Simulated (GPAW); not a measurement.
GaP, 4 atoms in the cell. The structure is hexagonal, space group P6_3mc (No. 186). The conventional cell has a = 3.842 Å, b = 3.842 Å, c = 6.333 Å, α = 90.00°, β = 90.00°, γ = 120.00°. Ga (site symmetry 3m) is surrounded by 4 P at 2.36 to 2.37 Å. Around P (site symmetry 3m) lie 4 Ga at 2.36 to 2.37 Å. Measurements of this composition are mostly on another form, of space group No. 216.

* Program: GPAW 26.7.0
* Task: relaxation of cell and atoms
* Functional: BP86
* Potentials or basis: PAW data sets generated in the run's folder for this functional
* Cutoff: 600 eV
* Basis: pw
* k mesh: 6 × 6 × 3
* Occupations: fermi-dirac, width 0.05 eV
* Spin: no spin polarisation
* Maxiter: 150
* Optimizer: BFGS
* Fmax: 0.05 eV/Å
* Max steps: 60
* Convergence: density=1e-06 energy=1e-06 eigenstates=1e-10

Potentials or basis: PAW data sets generated in the run's folder for this functional, pw.

Launch:

```console
$ gpaw-setup -f GGA_X_B88+GGA_C_P86 Ga P
$ OMP_NUM_THREADS=1 python run.py
```

Hardware: 1 thread of Arm Neoverse V1, with other jobs on the host.

**Question.** Estimate the wall time of this run.

**Answer.** Run time: 57 s on 1 thread of Arm Neoverse V1, on a shared host, peak memory 0.2 GiB. Counts: scf iterations 32, plane waves 2743, bands 18, k points 17, ion steps 3.
